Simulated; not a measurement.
# SiO₂: what each run costs

Cell: 12 atoms, space group I2_12_12_1, a = 8.351 Å, b = 8.351 Å, c = 8.351 Å, α = 151.47°, β = 149.31°, γ = 42.40°.

All runs are DFT with the program on 4 threads of Arm Neoverse N1 (aarch64; 36 cores open to the job, memory cap 8.0 GiB, no GPU), a shared host.

(1) Rank the runs by wall time, shortest first.
A. core holes on 8 sites, PBE, 420 eV, 5×5×5 k-points, fixed occupations, 24 atoms
B. dielectric tensor by linear response, PBE, 420 eV, 6×6×6 k-points, fixed occupations
C. relaxation of the ions, PBE, 420 eV, 6×6×6 k-points, smearing 0.02 eV

## Answers

(1) C (36 s, 0.6 GiB), B (8.5 min, 2.8 GiB), A (32 min, 2.4 GiB).
